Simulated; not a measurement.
Calculated V-51 NMR of the central transition for V2O5

Cell: a Materials Project structure (computed, not necessarily an observed phase).

Space group Pnma (No. 62); a = 7.7956, b = 6.4912, c = 7.5237 Å.

| site | Wyckoff | site symmetry | x | y | z |
| --- | --- | --- | --- | --- | --- |
| V1 | 4c | .m. | 0.1691 | 0.2500 | 0.7404 |
| V5 | 4c | .m. | 0.1191 | 0.7500 | 0.6227 |
| O9 | 4c | .m. | 0.0555 | 0.2500 | 0.5120 |
| O10 | 4c | .m. | 0.1359 | 0.7500 | 0.1729 |
| O11 | 8d | 1 | 0.1205 | 0.5316 | 0.7519 |
| O13 | 4c | .m. | 0.2051 | 0.2500 | 0.9845 |

One atom of each set is listed.

Method: Kohn–Sham DFT, PBE, plane waves and PAW, scalar-relativistic, 420 eV cutoff, Γ-centred 3×4×3 k-points, Fermi–Dirac smearing 0.02 eV.

V-51 has I = 7/2 and Q = -52.00 mb (Pyykkö 2018); at 9.4 T its Larmor frequency is ν₀ = 105.4 MHz. Only the quadrupole interaction is simulated: positions count from each site's isotropic chemical shift, and J coupling is left out, as are shift anisotropy and dipolar coupling, which fast spinning averages.

The V sites: V1 (4 atoms; 5 O at 1.60–1.93 Å); V5 (4 atoms; 4 O at 1.70–1.72 Å).

Fitted components of the simulated spectrum:

```json
{"component": "A", "|C_Q| (MHz)": "1.98", "η": "0.86"}
{"component": "B", "|C_Q| (MHz)": "2.72", "η": "0.70"}
```

(1) Which site most likely gives which component?

## Answers

(1) By the calculation, A is V1, B is V5. Like point charges on the first shell alone (each adding as 1/d³) would put V1 above V5: the covalent part of each bond and the atoms beyond the first shell count as well.

The largest force is 0.5 eV/Å, so the atoms aren't at the calculated equilibrium and relaxing them would move these values.

The run behind this (28 atoms in its input) took 53 s of wall time on one thread of Intel Xeon Platinum 8488C (Sapphire Rapids). Launch command: `dft run input.yaml --threads 1 --pin off --max-ram 2560MiB --backend cpu --events-out ev --progress --plain --runs-dir out`. The host was shared with other jobs. The program was a development build.
